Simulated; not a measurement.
A plane-wave DFT run (scalar-relativistic PAW potentials unless the input names others): input and command.

```yaml
crystal:
  lattice:
    - [-2.9934831344, 0.0, 0.0]
    - [-1.4967415672, -2.5924324402, 0.0]
    - [-1.8710766332, -1.0802665978, 13.6457831723]
  atoms:
    - { symbol: Ti, position: [-0.0490170146, -0.0490170146, 0.9175674296] }
    - { symbol: Ti, position: [0.4926663188, 0.4926663188, 0.4175674296] }
    - { symbol: Ti, position: [0.3552948546, 0.3552948546, 0.7472325704] }
    - { symbol: Ti, position: [0.2303115212, 0.2303115212, 0.2472325704] }
    - { symbol: Al, position: [0.0906472533, 0.0906472533, 0.5824] }
    - { symbol: Al, position: [0.6323305867, 0.6323305867, 0.0824] }
    - { symbol: "N", position: [-0.34686108, -0.34686108, 0.8324] }
    - { symbol: "N", position: [-0.13851108, 0.86148892, 0.3324] }
basis:
  ecutwfc: 420
kpoints:
  mp_grid: { grid: [1, 1, 1] }
hamiltonian:
  xc: pbe
scf:
  occupations: { method: gaussian, width: 0.15 }
  max_iter: 60
output:
  forces: true
  eigenvalues: true
  stress: true
```

```bash
dft run input.yaml --threads 2 --pin off --max-ram 5120MiB --backend cpu --events-out ev --progress --plain --runs-dir out
```

Abridged log:
```
Basis set: ecut = 420 eV, 2007 PW (Γ), exchange–correlation on 48×48×192 points (8 copies of the dense FFT grid, shifted against one another)
Bands: 40, of which v1, the nominal top of the filled ones, is band 32 counted from 1 (31 counted from 0)
Symmetry: 2 space group operations
k-points: 1
SCF iter   1: F=—  HF=-11852.798027 eV  |F-HF|=—  |Δ(HF+E_count)|=         —  Δρ=7.45e-2  dr2=5.98e0  ethr=1.77e-3  ⟨swp⟩=4.0  Hψ=137  notcnv=0
SCF iter   2: F=—  HF=-11851.940241 eV  |F-HF|=—  |Δ(HF+E_count)|=   8.58e-1  Δρ=3.85e-2  dr2=2.17e0  ethr=1.77e-3  ⟨swp⟩=2.0  Hψ=82  notcnv=0  defer=2
SCF iter   3: F=—  HF=-11851.621660 eV  |F-HF|=—  |Δ(HF+E_count)|=   3.19e-1  Δρ=1.74e-2  dr2=1.20e0  ethr=1.77e-3  ⟨swp⟩=2.0  Hψ=55  notcnv=0  defer=2
SCF iter   4: F=—  HF=-11851.470419 eV  |F-HF|=—  |Δ(HF+E_count)|=   1.51e-1  Δρ=9.58e-3  dr2=8.13e-1  ethr=1.77e-3  ⟨swp⟩=2.0  Hψ=60  notcnv=0  defer=2
SCF iter   5: F=—  HF=-11851.405306 eV  |F-HF|=—  |Δ(HF+E_count)|=   6.51e-2  Δρ=5.74e-3  dr2=1.61e-1  ethr=1.27e-3  ⟨swp⟩=2.0  Hψ=48  notcnv=0  defer=2
SCF iter   6: F=—  HF=-11851.370123 eV  |F-HF|=—  |Δ(HF+E_count)|=   3.52e-2  Δρ=2.51e-3  dr2=2.13e-2  ethr=2.52e-4  ⟨swp⟩=2.0  Hψ=60  notcnv=0  defer=2
SCF iter   7: F=—  HF=-11851.365756 eV  |F-HF|=—  |Δ(HF+E_count)|=   4.37e-3  Δρ=9.53e-4  dr2=2.13e-3  ethr=3.32e-5  ⟨swp⟩=2.0  Hψ=54  notcnv=0  defer=2
SCF iter   8: F=—  HF=-11851.365670 eV  |F-HF|=—  |Δ(HF+E_count)|=   8.66e-5  Δρ=3.82e-4  dr2=5.56e-4  ethr=3.33e-6  ⟨swp⟩=2.0  Hψ=55  notcnv=0  defer=2
   ...
SCF iter  10: F=—  HF=-11851.365643 eV  |F-HF|=—  |Δ(HF+E_count)|=   2.26e-5  Δρ=8.85e-5  dr2=6.23e-5  ethr=6.77e-8  ⟨swp⟩=3.0  Hψ=69  notcnv=0  defer=2
SCF iter  11: F=—  HF=-11851.365640 eV  |F-HF|=—  |Δ(HF+E_count)|=   2.42e-6  Δρ=5.41e-5  dr2=3.20e-5  ethr=6.77e-8  ⟨swp⟩=1.0  Hψ=40  notcnv=0  defer=2
SCF iter  12: F=—  HF=-11851.365639 eV  |F-HF|=—  |Δ(HF+E_count)|=   9.70e-7  Δρ=4.31e-5  dr2=9.76e-6  ethr=5.01e-8  ⟨swp⟩=1.0  Hψ=38  notcnv=0  defer=2
SCF iter  13: F=—  HF=-11851.365639 eV  |F-HF|=—  |Δ(HF+E_count)|=   5.78e-7  Δρ=1.49e-5  dr2=1.50e-6  ethr=1.52e-8  ⟨swp⟩=2.0  Hψ=39  notcnv=0  defer=2
SCF iter  14: F=—  HF=-11851.365639 eV  |F-HF|=—  |Δ(HF+E_count)|=   3.95e-8  Δρ=1.03e-5  dr2=7.30e-7  ethr=2.34e-9  ⟨swp⟩=2.0  Hψ=41  notcnv=0  defer=2
SCF iter  15: F=—  HF=-11851.365639 eV  |F-HF|=—  |Δ(HF+E_count)|=   5.88e-8  Δρ=7.22e-6  dr2=4.60e-7  ethr=1.14e-9  ⟨swp⟩=2.0  Hψ=45  notcnv=0  defer=2
SCF iter  16: F=—  HF=-11851.365639 eV  |F-HF|=—  |Δ(HF+E_count)|=   3.08e-9  Δρ=3.29e-6  dr2=1.02e-7  ethr=7.19e-10  ⟨swp⟩=1.0  Hψ=38  notcnv=0  defer=2
SCF iter  17: F=-11851.365639 eV  HF=-11851.365639 eV  |F-HF|=1.79e-8  |Δ(HF+E_count)|=  6.57e-10  Δρ=1.58e-6  dr2=1.84e-8  ethr=1.56e-10  ⟨swp⟩=13.0  Hψ=137  notcnv=0
SCF 1 converged in 17 iterations: F = -11851.365639 eV  dr2 = 1.84e-8
SCF converged after 17 iterations
Free energy (F): -11851.365639 eV
Harris-Foulkes:  -11851.365639 eV  (|F-HF|=1.79e-8)
Internal energy: -11851.027846 eV  (E = F + TS)
E sigma→0 (E₀):  -11851.196742 eV
Entropy (-TS):   -0.337793 eV (-42.224 meV/atom)
Fermi energy:    14.644655 eV
--- Forces (eV/Å), atoms counted from 1 ---
  atom   1  Ti    -0.50721625    -0.29284144    -6.79743101
  atom   2  Ti     0.00410042     0.00236738    -6.56823958
  atom   3  Ti     0.04459462     0.02574672     6.59811048
  atom   4  Ti    -0.01032321    -0.00596011     6.54982278
  atom   5  Al     0.00118062     0.00068163     0.00975053
  atom   6  Al     0.41771082     0.24116546     0.13060840
  atom   7  N      0.04109165     0.02372428     0.07444577
  atom   8  N      0.00886126     0.00511605     0.00291562
--- Stress (GPa, compression-positive) ---
       -7.787626       0.638468       1.244460
        0.638468      -8.524865       0.718490
        1.244461       0.718490      46.458495
  P = ⅓ Tr σ = 10.0487 GPa (100.487 kbar)
```

What should be changed?

The fault is one k-point for a small cell (kpoints.mp_grid.grid: [15, 15, 3] → [1, 1, 1], the first being the value of the sound run). Setting it back cures it. The run converged all the same, with an energy at zero smearing 81.68 meV/atom below the reference's, pressure 10.05 GPa, largest force 6.823 eV/Å, no gap on the mesh, so convergence alone doesn't show that an input is right. A reference run from the same start on usual settings converged with pressure 0.99 GPa, largest force 0.809 eV/Å, no gap on the mesh.

It took 0.94 s on 2 threads of Arm Neoverse V1, with other jobs on the host, peak memory 0.31 GiB.